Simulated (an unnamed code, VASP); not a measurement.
# B2Ru in two plane-wave programs, part 2 of 2

Aim: how closely do two programs agree when they are given the same cell, functional and k mesh? The structure shown comes from an earlier run, which isn't shown and may have moved the atoms alone.

VASP 6.6.1 and the unnamed code.

So far: The structure; the unnamed code: elastic constants, LDA.

## 3. VASP: elastic constants, LDA

Level of this step: LDA; plane waves and PAW (B, Ru_pv) (VASP).

The same cell, functional (in two slightly different forms), mesh and smearing now go to VASP, with its own data sets.

Lines of VASP's logs that name or quote its potential files are left out.

INCAR

```
SYSTEM = B2Ru
PREC = Accurate
ENCUT = 500
EDIFF = 1E-08
NELM = 120
ISMEAR = 0
SIGMA = 0.05
LREAL = .FALSE.
ALGO = Normal
GGA = PW92
NBANDS = 26
LASPH = .TRUE.
LORBIT = 11
LWAVE = .FALSE.
LCHARG = .FALSE.
ISIF = 3
IBRION = 6
NFREE = 2
POTIM = 0.015
NSW = 1
GGA_COMPAT = .FALSE.
KPAR = 2
```

POSCAR

```
B2Ru
1.0
    2.8359356965      0.0000000000      0.0000000000
    0.0000000000      4.5917621682      0.0000000000
    0.0000000000      0.0000000000      3.9979972606
B Ru
4 2
Direct
    0.0000000000      0.8035799146      0.3629941886
    0.0000000000      0.1964200854      0.3629941886
    0.5000000000      0.3035799146      0.6370058114
    0.5000000000      0.6964200854      0.6370058114
    0.0000000000      0.0000000000      0.8491736056
    0.5000000000      0.5000000000      0.1508263944
```

KPOINTS

```
Automatic mesh
0
Gamma
8 6 6
0 0 0
```

PAW data sets: B and Ru_pv (LDA family, release 64).

Started as:

```
$ mpirun -np 2 vasp_std
```

Numbers of over 12 decimals in the logs are rounded to 6 here.

The log of the run:

```text
[banner, memory and clock lines left out]
running    2 mpi-ranks, on    1 nodes
 distrk:  each k-point on    1 cores,    2 groups
 distr:  one band on    1 cores,    1 groups

 POSCAR found type information on POSCAR B Ru
 POSCAR found :  2 types and       6 ions
|                                                                             |
|               ----> ADVICE to this user running VASP <----                  |
|                                                                             |
|     You enforced a specific xc type in the INCAR file but a different       |
|     [... a line on the potential file left out ...]
|     I HOPE YOU KNOW WHAT YOU ARE DOING!                                     |
|                                                                             |

 LDA part: xc-table for (Slater(with rela. corr.)+PW92), standard interpolation
 POSCAR, INCAR and KPOINTS ok, starting setup
 FFT: planning ... GRIDC
 FFT: planning ... GRID_SOFT
 FFT: planning ... GRID
 WAVECAR not read
 entering main loop
       N       E                     dE             d eps       ncg     rms          rms(c)
DAV:   1     0.336257341699E+03    0.33626E+03   -0.21836E+04  4160   0.154E+03
DAV:   2    -0.439544526017E+02   -0.38021E+03   -0.37230E+03  4336   0.443E+02
DAV:   3    -0.595254600152E+02   -0.15571E+02   -0.15352E+02  5226   0.841E+01
DAV:   4    -0.597278853893E+02   -0.20243E+00   -0.20190E+00  4948   0.913E+00
DAV:   5    -0.597308105742E+02   -0.29252E-02   -0.29240E-02  5184   0.111E+00    0.389E+01
DAV:   6    -0.549069481585E+02    0.48239E+01   -0.51844E+01  4556   0.550E+01    0.922E+00
DAV:   7    -0.532208019326E+02    0.16861E+01   -0.13957E+01  4512   0.296E+01    0.734E+00
DAV:   8    -0.531117363594E+02    0.10907E+00   -0.42535E-01  4730   0.476E+00    0.199E+00
DAV:   9    -0.531048670239E+02    0.68693E-02   -0.36874E-02  4748   0.119E+00    0.233E-01
DAV:  10    -0.531042243082E+02    0.64272E-03   -0.39986E-03  4754   0.483E-01    0.872E-02
DAV:  11    -0.531042000349E+02    0.24273E-04   -0.31004E-04  4630   0.143E-01    0.270E-02
DAV:  12    -0.531042016422E+02   -0.16073E-05   -0.16652E-05  5342   0.310E-02    0.135E-02
DAV:  13    -0.531042003622E+02    0.12800E-05   -0.45138E-06  4768   0.155E-02    0.151E-03
DAV:  14    -0.531042003790E+02   -0.16722E-07   -0.23730E-07  4936   0.332E-03    0.881E-04
DAV:  15    -0.531042003782E+02    0.77034E-09   -0.23615E-08  3354   0.124E-03
   1 F= -.53104200E+02 E0= -.53103107E+02  d E =-.218739E-02
[... from here on, the cycles between the ionic steps are left out ...]
   2 F= -.53086587E+02 E0= -.53085501E+02  d E =-.217198E-02
  18 F= -.53102372E+02 E0= -.53101260E+02  d E =-.222430E-02
  19 F= -.53102256E+02 E0= -.53101182E+02  d E =-.214749E-02
  20 F= -.53102940E+02 E0= -.53101872E+02  d E =-.213572E-02
  21 F= -.53102940E+02 E0= -.53101872E+02  d E =-.213565E-02
  22 F= -.53102035E+02 E0= -.53100942E+02  d E =-.218668E-02
  23 F= -.53102035E+02 E0= -.53100942E+02  d E =-.218665E-02
  24 F= -.53101511E+02 E0= -.53100356E+02  d E =-.231031E-02
 Finite differences progress:
  Degree of freedom:  12/ 12
  Displacement:        1/  2
  Total:              23/ 24
 bond charge predicted
       N       E                     dE             d eps       ncg     rms          rms(c)
DAV:   1    -0.530706582772E+02    0.30853E-01   -0.65804E+00  5172   0.349E+01    0.523E-01
DAV:   2    -0.531011002678E+02   -0.30442E-01   -0.32207E-01  4286   0.453E+00    0.266E-01
DAV:   3    -0.531006510347E+02    0.44923E-03   -0.85538E-03  5006   0.951E-01    0.193E-01
DAV:   4    -0.531003671964E+02    0.28384E-03   -0.12445E-03  4832   0.371E-01    0.919E-02
DAV:   5    -0.531003062645E+02    0.60932E-04   -0.28337E-04  4634   0.169E-01    0.241E-02
DAV:   6    -0.531003041958E+02    0.20688E-05   -0.38786E-05  4726   0.508E-02    0.152E-02
DAV:   7    -0.531003034277E+02    0.76805E-06   -0.31554E-06  4770   0.142E-02    0.468E-03
DAV:   8    -0.531003033578E+02    0.69927E-07   -0.40206E-07  5132   0.577E-03    0.129E-03
DAV:   9    -0.531003033551E+02    0.27339E-08   -0.45754E-08  4206   0.177E-03
  25 F= -.53100303E+02 E0= -.53099288E+02  d E =-.203101E-02
 Finite differences progress:
  Degree of freedom:  12/ 12
  Displacement:        2/  2
  Total:              24/ 24
```

OUTCAR, selected parts (step 3):

```text
ion  position               nearest neighbor table
   1  0.000  0.804  0.363-   2 1.80   4 1.86   4 1.86   5 2.14   6 2.16   6 2.16   5 2.24
   2  0.000  0.196  0.363-   1 1.80   3 1.86   3 1.86   5 2.14   6 2.16   6 2.16   5 2.24
   3  0.500  0.304  0.637-   4 1.80   2 1.86   2 1.86   6 2.14   5 2.16   5 2.16   6 2.24
   4  0.500  0.696  0.637-   3 1.80   1 1.86   1 1.86   6 2.14   5 2.16   5 2.16   6 2.24
   5  0.000  0.000  0.849-   1 2.14   2 2.14   3 2.16   4 2.16   3 2.16   4 2.16   1 2.24   2 2.24
                             6 2.96   6 2.96   6 2.96   6 2.96
   6  0.500  0.500  0.151-   3 2.14   4 2.14   1 2.16   2 2.16   1 2.16   2 2.16   3 2.24   4 2.24
                             5 2.96   5 2.96   5 2.96   5 2.96

  LATTYP: Found a simple orthorhombic cell.
 ALAT       =     2.8359356965
 B/A-ratio  =     1.4097630160
 C/A-ratio  =     1.6191347970

 Subroutine GETGRP returns: Found  8 space group operations
 (whereof  4 operations were pure point group operations)

The static configuration has the point symmetry C_2v.
 The point group associated with its full space group is D_2h.

 Found     80 irreducible k-points:

   k-points           NKPTS =     80   k-points in BZ     NKDIM =     80   number of bands    NBANDS=     26

   dimension x,y,z NGX =    24 NGY =   36 NGZ =   30
   dimension x,y,z NGXF=    48 NGYF=   72 NGZF=   60

   ENCUT  =  500.0 eV  36.75 Ry    6.06 a.u.   5.17  8.37  7.29*2*pi/ulx,y,z

   NELECT =      40.0000    total number of electrons

 k-points in reciprocal lattice and weights: Automatic mesh
   0.00000000  0.00000000  0.00000000       0.003
   0.12500000  0.00000000  0.00000000       0.007
   0.25000000  0.00000000  0.00000000       0.007
   0.37500000  0.00000000  0.00000000       0.007
   0.50000000  0.00000000  0.00000000       0.003
   0.00000000  0.16666667  0.00000000       0.007
   0.12500000  0.16666667  0.00000000       0.014
   0.25000000  0.16666667  0.00000000       0.014
   0.37500000  0.16666667  0.00000000       0.014
[...]
--------------------------------------------------------------------------------

 Eigenvectors and eigenvalues of the dynamical matrix
 ----------------------------------------------------

   1 f  =   25.329240 THz   159.148310 2PiTHz  844.892508 cm-1   104.753273 meV
             X         Y         Z           dx          dy          dz
      0.000000  3.689848  1.451250     0.000000    0.471075    0.152118
      0.000000  0.901914  1.451250     0.000000   -0.471075    0.152118
      1.417968  1.393967  2.546747     0.000000   -0.471075    0.152118
      1.417968  3.197795  2.546747     0.000000    0.471075    0.152118
      0.000000  0.000000  3.394994    -0.000000    0.000000   -0.099487
      1.417968  2.295881  0.603004    -0.000000    0.000000   -0.099487

   2 f  =   21.501117 THz   135.095501 2PiTHz  717.200057 cm-1    88.921434 meV
             X         Y         Z           dx          dy          dz
      0.000000  3.689848  1.451250     0.000000    0.264098    0.422659
      0.000000  0.901914  1.451250    -0.000000   -0.264098    0.422659
      1.417968  1.393967  2.546747     0.000000    0.264098   -0.422659
      1.417968  3.197795  2.546747    -0.000000   -0.264098   -0.422659
      0.000000  0.000000  3.394994     0.000000    0.000000   -0.056778
      1.417968  2.295881  0.603004     0.000000   -0.000000    0.056778

   3 f  =   21.341870 THz   134.094926 2PiTHz  711.888164 cm-1    88.262844 meV
             X         Y         Z           dx          dy          dz
      0.000000  3.689848  1.451250    -0.000000   -0.113005   -0.486647
      0.000000  0.901914  1.451250    -0.000000   -0.113005    0.486647
      1.417968  1.393967  2.546747     0.000000    0.113005   -0.486647
      1.417968  3.197795  2.546747    -0.000000    0.113005    0.486647
      0.000000  0.000000  3.394994    -0.000000    0.028461   -0.000000
      1.417968  2.295881  0.603004    -0.000000   -0.028461    0.000000

   4 f  =   20.419985 THz   128.302549 2PiTHz  681.137380 cm-1    84.450234 meV
             X         Y         Z           dx          dy          dz
      0.000000  3.689848  1.451250    -0.498434   -0.000000   -0.000000
      0.000000  0.901914  1.451250    -0.498434   -0.000000    0.000000
      1.417968  1.393967  2.546747     0.498434   -0.000000    0.000000
      1.417968  3.197795  2.546747     0.498434   -0.000000   -0.000000
      0.000000  0.000000  3.394994    -0.055912    0.000000    0.000000
      1.417968  2.295881  0.603004     0.055912    0.000000    0.000000

   5 f  =   20.200400 THz   126.922856 2PiTHz  673.812812 cm-1    83.542104 meV
             X         Y         Z           dx          dy          dz
      0.000000  3.689848  1.451250     0.000000    0.422468   -0.256929
      0.000000  0.901914  1.451250    -0.000000   -0.422468   -0.256929
      1.417968  1.393967  2.546747     0.000000    0.422468    0.256929
      1.417968  3.197795  2.546747    -0.000000   -0.422468    0.256929
      0.000000  0.000000  3.394994     0.000000   -0.000000    0.104958
      1.417968  2.295881  0.603004     0.000000   -0.000000   -0.104958

   6 f  =   20.100711 THz   126.296493 2PiTHz  670.487555 cm-1    83.129825 meV
             X         Y         Z           dx          dy          dz
      0.000000  3.689848  1.451250     0.000000   -0.222821   -0.435569
      0.000000  0.901914  1.451250     0.000000   -0.222821    0.435569
      1.417968  1.393967  2.546747    -0.000000   -0.222821    0.435569
      1.417968  3.197795  2.546747    -0.000000   -0.222821   -0.435569
      0.000000  0.000000  3.394994    -0.000000    0.145809    0.000000
      1.417968  2.295881  0.603004    -0.000000    0.145809   -0.000000

   7 f  =   19.366027 THz   121.680335 2PiTHz  645.981121 cm-1    80.091415 meV
             X         Y         Z           dx          dy          dz
      0.000000  3.689848  1.451250    -0.500000    0.000000    0.000000
      0.000000  0.901914  1.451250     0.500000   -0.000000   -0.000000
      1.417968  1.393967  2.546747    -0.500000    0.000000   -0.000000
      1.417968  3.197795  2.546747     0.500000    0.000000    0.000000
      0.000000  0.000000  3.394994     0.000000   -0.000000   -0.000000
      1.417968  2.295881  0.603004     0.000000   -0.000000   -0.000000

   8 f  =   17.476639 THz   109.808964 2PiTHz  582.957941 cm-1    72.277540 meV
             X         Y         Z           dx          dy          dz
      0.000000  3.689848  1.451250    -0.000000   -0.167597    0.427570
      0.000000  0.901914  1.451250    -0.000000    0.167597    0.427570
      1.417968  1.393967  2.546747    -0.000000    0.167597    0.427570
      1.417968  3.197795  2.546747    -0.000000   -0.167597    0.427570
      0.000000  0.000000  3.394994     0.000000   -0.000000   -0.279625
      1.417968  2.295881  0.603004     0.000000    0.000000   -0.279625

   9 f  =   16.931346 THz   106.382781 2PiTHz  564.768895 cm-1    70.022387 meV
             X         Y         Z           dx          dy          dz
      0.000000  3.689848  1.451250     0.000000   -0.483266    0.109454
      0.000000  0.901914  1.451250     0.000000   -0.483266   -0.109454
      1.417968  1.393967  2.546747     0.000000    0.483266    0.109454
      1.417968  3.197795  2.546747     0.000000    0.483266   -0.109454
      0.000000  0.000000  3.394994    -0.000000   -0.094595    0.000000
      1.417968  2.295881  0.603004     0.000000    0.094595    0.000000

  10 f  =   14.029000 THz    88.146804 2PiTHz  467.957057 cm-1    58.019255 meV
             X         Y         Z           dx          dy          dz
      0.000000  3.689848  1.451250    -0.500000    0.000000   -0.000000
      0.000000  0.901914  1.451250     0.500000    0.000000    0.000000
      1.417968  1.393967  2.546747     0.500000    0.000000    0.000000
      1.417968  3.197795  2.546747    -0.500000    0.000000   -0.000000
      0.000000  0.000000  3.394994     0.000000   -0.000000   -0.000000
      1.417968  2.295881  0.603004     0.000000    0.000000   -0.000000

  11 f  =   13.501776 THz    84.834162 2PiTHz  450.370777 cm-1    55.838835 meV
             X         Y         Z           dx          dy          dz
      0.000000  3.689848  1.451250    -0.453801    0.000000   -0.000000
      0.000000  0.901914  1.451250    -0.453801    0.000000    0.000000
      1.417968  1.393967  2.546747    -0.453801    0.000000    0.000000
      1.417968  3.197795  2.546747    -0.453801    0.000000   -0.000000
      0.000000  0.000000  3.394994     0.296866   -0.000000    0.000000
      1.417968  2.295881  0.603004     0.296866   -0.000000    0.000000

  12 f  =   13.115983 THz    82.410151 2PiTHz  437.502096 cm-1    54.243322 meV
             X         Y         Z           dx          dy          dz
      0.000000  3.689848  1.451250    -0.000000   -0.395275    0.245518
      0.000000  0.901914  1.451250    -0.000000   -0.395275   -0.245518
      1.417968  1.393967  2.546747    -0.000000   -0.395275   -0.245518
      1.417968  3.197795  2.546747    -0.000000   -0.395275    0.245518
      0.000000  0.000000  3.394994     0.000000    0.258759    0.000000
      1.417968  2.295881  0.603004     0.000000    0.258759    0.000000

  13 f  =    8.427120 THz    52.949156 2PiTHz  281.098462 cm-1    34.851752 meV
             X         Y         Z           dx          dy          dz
      0.000000  3.689848  1.451250     0.000000   -0.042106    0.073124
      0.000000  0.901914  1.451250     0.000000    0.042106    0.073124
      1.417968  1.393967  2.546747     0.000000   -0.042106   -0.073124
      1.417968  3.197795  2.546747     0.000000    0.042106   -0.073124
      0.000000  0.000000  3.394994    -0.000000    0.000000    0.696965
      1.417968  2.295881  0.603004     0.000000   -0.000000   -0.696965
    [... 43 further lines ...]
      0.000000  0.000000  3.394994     0.000000   -0.641704    0.000000
      1.417968  2.295881  0.603004     0.000000   -0.641704    0.000000

 ELASTIC MODULI CONTR FROM IONIC RELAXATION (kBar)
 Direction    XX          YY          ZZ          XY          YZ          ZX
 --------------------------------------------------------------------------------
 XX        -550.9203    276.9364     81.7879     -0.0000     -0.0000      0.0000
 YY         276.9364   -404.9691   -340.9701      0.0000      0.0000      0.0000
 ZZ          81.7879   -340.9701   -443.1857      0.0000      0.0000      0.0000
 XY          -0.0000      0.0000      0.0000   -309.0584     -0.0000     -0.0000
 YZ           0.0000     -0.0000      0.0000     -0.0000   -501.4786     -0.0000
 ZX           0.0000      0.0000      0.0000     -0.0000     -0.0000   -805.0609
 --------------------------------------------------------------------------------

 TOTAL ELASTIC MODULI (kBar)
 Direction    XX          YY          ZZ          XY          YZ          ZX
 --------------------------------------------------------------------------------
 XX        5008.0597   2156.8661   1383.3863     -0.0000     -0.0000      0.0000
 YY        2156.8661   5522.1564   1738.1726      0.0000      0.0000      0.0000
 ZZ        1383.3863   1738.1726   7879.8820      0.0000      0.0000      0.0000
 XY          -0.0000      0.0000      0.0000   1874.3143     -0.0000     -0.0000
 YZ           0.0000     -0.0000      0.0000     -0.0000   2494.5277     -0.0000
 ZX           0.0000      0.0000      0.0000     -0.0000     -0.0000   1035.8786
 --------------------------------------------------------------------------------

 total charge
# of ion       s       p       d       tot
------------------------------------------
    1        0.688   1.246   0.000   1.934
    2        0.688   1.246   0.000   1.934
    3        0.688   1.246   0.000   1.934
    4        0.688   1.246   0.000   1.934
    5        0.392   6.427   6.170  12.990
    6        0.392   6.427   6.170  12.990
--------------------------------------------------
tot          3.536  17.838  12.341  33.716
```

Levels, forces or a CONTCAR printed for this step are those of its last displaced cell, not of the structure at rest.

## 4. Comparison

Known differences besides the potentials themselves: the data sets hold 44 valence electrons in the unnamed code (on its default PAW (the set named soft_2) files) and 40 in VASP; the cutoff is 420 eV in the unnamed code and 500 eV in VASP; VASP's log shows a relativistic correction to its local exchange, the unnamed code's none; VASP takes each elastic constant from one size of strain, the unnamed code from those that its log lists. Total energies have different zeros and are not compared.

Compared:

| quantity | unnamed code | VASP | difference |
| --- | --- | --- | --- |
| C11 (GPa) | 503.5 | 500.8 | +0.53 % |
| C22 (GPa) | 550.5 | 552.2 | -0.31 % |
| C33 (GPa) | 785.8 | 788.0 | -0.28 % |
| C12 (GPa) | 213.3 | 215.7 | -1.10 % |
| C13 (GPa) | 133.7 | 138.3 | -3.33 % |
| C23 (GPa) | 174.9 | 173.8 | +0.62 % |
| C44 (GPa) | 249.2 | 249.4 | -0.11 % |
| C55 (GPa) | 103.6 | 103.6 | -0.03 % |
| C66 (GPa) | 186.7 | 187.4 | -0.39 % |

## 5. Summary of results

| Property | Result |
| --- | --- |
| difference in C13 (elastic constants, LDA) | -3.3 % |

The difference in C13 is -3.3 % (elastic constants, LDA), within the 5 % picked in this series as the mark of a large difference. The data sets hold unlike numbers of valence electrons (44 in the unnamed code and 40 in VASP), so part of the differences may come from the potentials. Such differences can come from data sets, numerical settings and the points named under the comparisons, not from the functional's error against experiment.

[Lines on the potential files, build, host, timing and source positions are cut from VASP's logs without a mark.]

[Logs are printed without paths, hosts, clocks, repeated set-up lines and the standing remarks that a program may print on its own settings, such as how far it seeks lower states.]

[Hosts, paths, dates, database ids (printed as entryN), source tags and the programs' standing remarks are cut or masked in the printed files.]

[VASP runs that did not converge can be left out without a line of their own.]
